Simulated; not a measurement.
EuNi2As2:

```
Eu As Ni
1.0
    -2.04372    2.04372    5.06339
     2.04372   -2.04372    5.06339
     2.04372    2.04372   -5.06339
Eu As Ni
1 2 2
Direct
  0.00000 0.00000 0.00000
  0.36460 0.36460 0.00000
  0.63540 0.63540 0.00000
  0.25000 0.75000 0.50000
  0.75000 0.25000 0.50000
```

The cell is a database's computed one.

- Program: an electronic-structure code
- Task: relaxation of cell and atoms
- Functional: PBE
- Dispersion: D3(BJ)
- Potentials or basis: built-in PAW
- Cutoff: 420 eV (not typed: the program's choice for these potentials)
- k mesh: 9 × 9 × 9
- Occupations: fermi-dirac, width 0.05 eV
- Spin: collinear spin, ferromagnetic start
- Starting moments: [7.0, 0.0, 0.0, 1.0, 1.0] μB

At the start: volume 16.92 Å³/atom.

How do energy, volume and symmetry change on relaxing?

It ends after 6 steps and the volume is 16.34 Å³/atom (-3.4 %); space group I4/mmm (No. 139, to 0.05 Å); moment 6.77 μB per cell.

Step by step:
| step | energy change (eV) | largest force (eV/Å) | volume (Å³) |
| --- | --- | --- | --- |
| 1 | 0.0000 | 0.3174 | 84.59 |
| 2 | -0.0393 | 0.0206 | 81.62 |
| 3 | -0.0394 | 0.0113 | 81.69 |
| 4 | -0.0394 | 0.0122 | 81.72 |
| 5 | -0.0394 | 0.0000 | 81.70 |
| 6 | -0.0383 | 0.0001 | 81.70 |

Final structure:
```yaml
crystal:
  lattice:
    - [-2.02329, 2.02329, 4.98964]
    - [2.02329, -2.02329, 4.98964]
    - [2.02329, 2.02329, -4.98964]
  atoms:
    - { symbol: Eu, position: [0.00000, 0.00000, 0.00000] }
    - { symbol: As, position: [0.36923, 0.36923, 0.00000] }
    - { symbol: As, position: [0.63077, 0.63077, 0.00000] }
    - { symbol: Ni, position: [0.25000, 0.75000, 0.50000] }
    - { symbol: Ni, position: [0.75000, 0.25000, 0.50000] }
```

Caveat: the plane-wave basis is chosen anew once the cell has moved, so the energies of steps on either side of that aren't comparable; without U or exact exchange the f levels are misplaced, which can close gaps and shift moments and volumes; pairwise dispersion overbinds metals, which lowers pressure and volume.

Cost: the PBE+D3(BJ) cell relaxation behind this (5 atoms in its input) took 1.7 min (wall time) on 2 threads of Intel Xeon 6975P-C (Granite Rapids), with a peak memory of 0.87 GiB. Launch command: `dft run input.yaml --threads 2 --pin off --max-ram 5632MiB --backend cpu --events-out ev --progress --plain --runs-dir out`. The host was shared with other jobs. The program was a development build.
